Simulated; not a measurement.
YbI2:

```
CELL_PARAMETERS angstrom
4.49570 0.00000 0.00000
-2.24785 3.89339 0.00000
0.00000 0.00000 7.69703
ATOMIC_POSITIONS crystal
Yb 0.00000 0.00000 0.00000
I 0.66667 0.33333 0.23088
I 0.33333 0.66667 0.76912
```

The cell comes from a database or a generator and needn't be the stable form of this composition.

Base run:

```yaml
Program: an electronic-structure code
Functional: r2SCAN
Potentials_or_basis: built-in PAW
Cutoff: 500 eV
Density_cutoff: 2000 eV
k_mesh: 4 × 4 × 2
Occupations: fermi-dirac, width 0.05 eV
Spin: collinear spin, ferromagnetic start
Starting_moments: "[1.0, 0.0, 0.0] μB"
```

Its results: band gap on the k mesh 1.06 eV, indirect (least direct gap 1.10 eV); pressure -0.3 GPa; net moment 0.00 μB per cell; largest force 0.023 eV/Å.

Question: After a change of settings the same cell gave: band gap on the k mesh 1.12 eV, indirect (least direct gap 1.15 eV); pressure -0.4 GPa; net moment 0.00 μB per cell; largest force 0.025 eV/Å. Which change was it?
A. functional from r2SCAN to PBEsol; cutoff from 500 eV to 420 eV; density cutoff from 2000 eV to 1680 eV; k mesh from 4 × 4 × 2 to 7 × 7 × 4
B. k mesh from 4 × 4 × 2 to 7 × 7 × 4
C. functional from r2SCAN to LDA; cutoff from 500 eV to 420 eV; density cutoff from 2000 eV to 1680 eV; k mesh from 4 × 4 × 2 to 7 × 7 × 4
D. functional from r2SCAN to LDA; cutoff from 500 eV to 420 eV; density cutoff from 2000 eV to 1680 eV

Answer: B.

Caveats: the magnetic or orbital state may not be the lowest; spin-orbit coupling is left out, which moves the levels of the heavy elements; without U or exact exchange the f levels are misplaced, which can shift volumes; the PAW data sets come from PBE, with cores solved anew for the run's functional, which leaves a small shift of forces and pressure; the density of states is complete only up to the lowest level of the last band computed (some runs).

Not every run made on this cell is shown here.

Time and hardware: 6 timed runs behind this (inputs of 3 atoms) needed 6.8 to 87 s of wall time each (median 16 s), on 2 threads of various Arm Neoverse and Intel Xeon processors. Among them: PBEsol band structure, 14 s; LDA band structure, 45 s; r2SCAN band structure, 87 s. Launch command: `dft run input.yaml --threads 2 --pin off --max-ram 5632MiB --backend cpu --events-out ev --progress --plain --runs-dir out`. The times give a sense of scale, and aren't a controlled comparison. The hosts were shared, so the times are rough. The program was a development build.
